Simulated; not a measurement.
CsO:

```xyz
4
Lattice="-2.1610 3.2150 3.7585 2.1610 -3.2150 3.7585 2.1610 3.2150 -3.7585" Properties=species:S:1:pos:R:3 pbc="T T T"
Cs    0.0000    0.0000    1.8793
Cs    0.0000    0.0000    5.6378
O     0.0000    2.4434    0.0000
O     0.0000    3.9866    0.0000
```

* Program: an electronic-structure code
* Task: single point
* Functional: PBE
* Potentials or basis: built-in PAW
* Cutoff: 420 eV (not typed: the program's choice for these potentials)
* k mesh: 8 × 8 × 8
* Occupations: fermi-dirac, width 0.05 eV
* Spin: no spin polarisation

On this cell: pressure 0.6 GPa; largest force 0.656 eV/Å; band gap on the k mesh 1.82 eV, indirect (least direct gap 1.96 eV).

The same run follows on a disturbed copy (atoms moved at random, drawn with an rms of 0.05 Å):

```
Cs O
1.0
    -2.16100    3.21500    3.75850
     2.16100   -3.21500    3.75850
     2.16100    3.21500   -3.75850
Cs O
2 2
Cartesian
  0.0021 -0.0008 1.8317
  -0.0315 0.0232 5.5903
  0.0113 2.4606 0.0241
  -0.0162 3.9902 -0.0072
```

Q: What does the disturbed cell give?

A: The energy moves by -0.2 meV/atom; pressure 0.8 GPa; largest force 0.465 eV/Å; band gap on the k mesh 1.81 eV, indirect (least direct gap 1.95 eV).

Forces on the atoms (eV/Å):
```
Cs  -0.016  0.039  0.197
Cs   0.062 -0.034 -0.042
O   -0.077  0.446 -0.107
O    0.031 -0.451 -0.048
```

Stress tensor (GPa, compression positive):
```
0.96 0.10 0.14
0.10 0.32 0.11
0.14 0.11 1.08
```

Caveats: spin-orbit coupling is left out, which moves the levels of the heavy elements.

A k mesh can miss the band edges.

Time and hardware: of two timed runs behind this (PBE single point; inputs of 4 atoms), the shorter took 8.4 s of wall time and the longer 23 s, on 2 threads of Intel Xeon at 2.6 GHz (Ice Lake). Launch command: `dft run input.yaml --threads 2 --pin off --max-ram 5120MiB --backend cpu --events-out ev --progress --plain --runs-dir out`. The hosts were shared, so the times are rough. The program was a development build.
